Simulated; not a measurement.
SrGaSiH: levels along high-symmetry lines

```
Sr Ga Si H
1.0
     4.18810    0.00000    0.00000
    -2.09405    3.62700    0.00000
     0.00000    0.00000    5.00250
Sr Ga Si H
1 1 1 1
Direct
  0.00000 0.00000 0.00000
  0.66667 0.33333 0.54940
  0.33333 0.66667 0.44440
  0.66667 0.33333 0.90310
```

Atom numbers follow the list: Sr1, Ga2, Si3, H4.

The cell is COD entry 4124020, as deposited and not checked against the literature; nothing was relaxed.

The calculation used DFT, PBEsol, all-electron LAPW, scalar-relativistic.

Numerical set-up: a Γ-centred 7×7×5 k mesh, Fermi–Dirac smearing of 0.02 eV, basis error target 0.5 meV/atom, no spin polarisation.

Points in fractions of the reciprocal vectors of this cell: Γ (0, 0, 0), M (0.5, 0, 0), K (0.333, 0.333, 0), A (0, 0, 0.5), L (0.5, 0, 0.5), H (0.333, 0.333, 0.5). The path runs Γ–M–K–Γ–A–L–H–A–L. Energies are in eV from the top of the valence band; (×n) counts levels within 4 meV of each other, which need not be degenerate by symmetry.

**Question.** Is there a gap, and where are the band edges?

**Answer.** 0.36 eV, indirect from A (0, 0, 0.5) to M (0.5, 0, 0) (so small a gap may close at points that the mesh and path miss).

**Question.** List the levels between -5 and 3 eV at the symmetry points.

**Answer.** 
Γ: -4.52, -1.81, -0.68 (×2), 0.85
M: -3.37, -1.72, -0.83, 0.36, 1.58, 2.71
K: -3.91, -2.97, -0.88, 0.72, 2.49
A: -0.23 (×2), 0.00, 1.04, 1.72 (×2), 2.80 (×2)
L: -4.28, -2.04, -1.67, 1.27, 2.96
H: -4.08, -3.24, -1.33, 2.17

Kohn–Sham gaps of semilocal functionals usually fall short of measured ones.

The run behind this (4 atoms in its input) took 2.2 min (wall time) on one thread of AMD EPYC 7R43 (Zen 3), with a peak memory of 0.52 GiB. Command: `dft run input.yaml --threads 1 --pin off --max-ram 4096MiB --backend cpu --events-out ev --progress --plain --runs-dir out`. The host was shared with other jobs. The program was a development build.
